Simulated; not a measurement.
Here are 2 structures of NaOH, each relaxed with r2SCAN+rVV10 (a plane-wave code). Spin-unpolarised throughout; all numbers are computed.

- database P2_1/m (6 atoms): the symmetry is P2_1/m (No. 11, monoclinic); conventional cell a = 3.327 Å, b = 3.469 Å, c = 5.141 Å, β = 101.3°, 9.70 Å³ an atom. Na is surrounded by 5 O at 2.31–2.50 Å and 3 H at 2.38–2.43 Å; H is surrounded by 1 O at 0.96 Å and 3 Na at 2.38–2.43 Å; O is surrounded by 1 H at 0.96 Å and 5 Na at 2.31–2.50 Å.
- database Cmcm (6 atoms): space group Cmcm (No. 63), orthorhombic; a = 3.367 Å, b = 10.852 Å, c = 3.356 Å in the conventional setting, 10.22 Å³ an atom. Around Na lie 5 O at 2.28–2.40 Å; around H lie 1 O at 0.96 Å; around O lie 1 H at 0.96 Å and 5 Na at 2.28–2.40 Å.

(1) Which is lowest in energy with r2SCAN+rVV10, and by how much?

(2) Does the order change among the functionals that relaxed these cells?

(3) What gaps does HSE06 give on these cells?

(4) What gaps does PBE give on these cells?

Results:

(1) With r2SCAN+rVV10 the two lowest, database P2_1/m (6 atoms) and database Cmcm (6 atoms), differ by 2 meV an atom, less than the 3 meV that these k meshes can be trusted to. Other structures, not computed here, could lie lower.

(2) It can't be told. With PBE-D3(BJ), PBE-D4 the lowest cells aren't resolved. PBE-D3(BJ): database P2_1/m (6 atoms) 0, database Cmcm (6 atoms) 1 meV an atom. PBE-D4: database P2_1/m (6 atoms) 0, database Cmcm (6 atoms) 0 meV an atom.

(3) database P2_1/m (6 atoms): 5.37 d (Γ); database Cmcm (6 atoms): 4.91 d (Γ) (eV; d direct, i indirect).

(4) database P2_1/m (6 atoms): 3.61 d (Γ); database Cmcm (6 atoms): 3.19 d (Γ) (eV; d direct, i indirect).

The meshes of the hybrids are coarse, so their gaps aren't converged to the digits shown.

Run times: 16 timed runs behind this (inputs of 6 atoms) needed 3.1 to 54 s of wall time each (median 30 s), on 2 to 4 threads of AMD EPYC 7R13 (Zen 3) or AMD EPYC 7R43 (Zen 3), plus one NVIDIA H100 GPU for 3 of the runs. Among them: PBE band structure (2 runs), 3.1 to 3.8 s each on 2 to 4 threads; r2SCAN+rVV10 relaxation (2 runs), 30 to 54 s each on 2 to 4 threads. Each time covers all that its run computed. The hosts were shared, so the times are rough. The program was a development build.
